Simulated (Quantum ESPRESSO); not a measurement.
## TaSe2: zone-centre phonons under several settings

```
CELL_PARAMETERS angstrom
3.50985 0.00000 0.00000
-1.75492 3.03962 0.00000
0.00000 0.00000 6.59960
ATOMIC_POSITIONS crystal
Ta 0.00000 0.00000 0.00000
Se 0.33333 0.66667 0.24661
Se 0.66667 0.33333 0.75339
```

The cell is a database's computed one.

All runs used Quantum ESPRESSO 7.5; k mesh 9 × 9 × 4; relaxed cell; no spin polarisation.

| level | potentials | cutoff (eV) | occupations | volume (Å³/atom) | pressure (GPa) | lowest optical mode without the field (cm⁻¹) | highest optical mode without the field (cm⁻¹) |
| --- | --- | --- | --- | --- | --- | --- | --- |
| PBEsol | GBRV 1.5 PBEsol | 612 | methfessel-paxton, width 0.272 eV | 21.18 | -0.1 | 155 | 271 |
| LDA | JTH 2.0 LDA | 490 | cold, width 0.272 eV | ? | 0.0 | ? | ? |

What stands in the row left open?

Volume 20.34 Å³/atom; lowest optical mode without the field 160 cm⁻¹; highest optical mode without the field 275 cm⁻¹.

Caveats: the mesh is thin for the phonons of a metal; the layers were relaxed without a dispersion term, so their spacing and the soft interlayer modes are unreliable; this functional lacks dispersion, which binds the layers, so the pressure and a relaxed spacing across them are unreliable (some runs); the cutoff is low for these files, which shifts pressure and relaxed volume (some runs).

For the row left open. Caveat: the mesh is thin for the phonons of a metal; the cutoff is low for these files, which shifts pressure and relaxed volume; the layers were relaxed without a dispersion term, so their spacing and the soft interlayer modes are unreliable.

Wall times: LDA phonon run, 9.6 min on one thread of Intel Xeon Platinum 8488C (Sapphire Rapids); PBEsol phonon run, 25 min on one thread of Arm Neoverse V2. Each time covers all that its run computed. The hosts were shared with other jobs, which can slow a run.
